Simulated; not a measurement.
# Energy ranking of SnSe2 structures

All numbers below come from DFT PBE, scalar-relativistic, plane waves, PAW. Settings: cutoff 420 eV, Γ-centred meshes spaced at most about 0.3 Å⁻¹, and about 0.25 Å⁻¹ or finer for metals (2π included), Gaussian smearing. No spin polarisation.

Energies over the elements count from the elements' standard structures at the same level, with no fitted energy shifts. The references include grey tin.

All energies are static (0 K, no zero-point motion). Only the structures computed here compete, so a lower one can exist. The k mesh leaves some 4 meV/atom of noise in the energy of each metallic cell. Weakly bound directions are ill-defined at this level, which has no dispersion term (P-3m1, P-6m2, Fmmm, P4/mmm at 26.4 Å³/atom, P4/mmm at 57.9 Å³/atom), and this can change margins and order among such cells. Kohn–Sham gaps at this level usually fall short of measured ones. The zero gap of Fmmm, P4/mmm at 57.9 Å³/atom may come from the functional, which often closes small gaps. The reference form of Se is held partly by dispersion forces, which this level lacks.

Invented guesses and database cells were relaxed alike, and ends that match in structure were merged. ΔE counts from the first row. Coordination counts Se atoms around Sn (those within 1.25 times the shortest such distance or 1.15 times the sum of covalent radii; the shortest distance is added where it is long for a bond). The ends were matched against large subsets of the Crystallography Open Database and the Materials Project, so a missing match doesn't prove that a structure is unreported.

```tsv
#	reached from	type and space group	atoms	Å³/atom	coordination	ΔE (meV/atom)	gap on mesh (eV)	in databases	checks
1	a cell as deposited in COD	cadmium iodide, P-3m1 (No. 164)	3	30.2	Sn 6	0	0.70	COD	no imaginary mode on a 2×2×1 q mesh
2	MoSe2 type (P-6m2)	P-6m2 (No. 187)	3	51.3	Sn 6	267	0.05	no match	-
3	random cell	Fmmm (No. 69)	3	30.8	Sn 4	354	0.00	no match	-
4	random cell	P4/mmm (No. 123)	3	26.4	Sn 2	400	0.00	no match	-
5	random cell	P6mm (No. 183)	6	25.9	Sn 9 from 3.2 Å	401	0.00	no match	-
6	ThCu2 type (P6/mmm)	P6/mmm (No. 191)	3	25.1	Sn 12 from 3.4 Å	486	0.00	no match	-
7	random cell	P4/mmm (No. 123)	3	57.9	Sn 4	697	0.00	no match	-
```

The lowest: Space group P-3m1 (No. 164), trigonal, a = 3.872 Å, c = 6.988 Å. Around Sn lie 6 Se at 2.75 Å; Se has 3 Sn at 2.75 Å. Its energy over the elements is −0.342 eV/atom. It is a structure that the Crystallography Open Database (COD) lists.

Space group P-3m1 (No. 164). a = 3.872 Å, b = 3.872 Å, c = 6.988 Å, α = 90.00°, β = 90.00°, γ = 120.00°
| atom | site | symmetry | x | y | z |
| --- | --- | --- | --- | --- | --- |
| Sn | 1a | -3m. | 0.0000 | 0.0000 | 0.0000 |
| Se | 2d | 3m. | 0.3333 | 0.6667 | 0.2281 |

The second: Space group P-6m2 (No. 187), hexagonal, a = 3.795 Å, c = 12.341 Å. Around Sn lie 6 Se at 2.79 Å; around Se lie 3 Sn at 2.79 Å. Counting Se atoms around Sn, the first and the second both have Sn 6. Cells relaxed within their symmetry can be saddle points.

```xyz
3
Lattice="3.7951 0.0000 0.0000 -1.8976 3.2867 0.0000 0.0000 0.0000 12.3409" Properties=species:S:1:pos:R:3 pbc="T T T"
Sn    0.0000    0.0000    0.0000
Se    0.0000    2.1911    1.7255
Se    0.0000    2.1911   10.6154
```

Some structure types and database cells were kept out of the candidates from the start, so a known form may be missing.
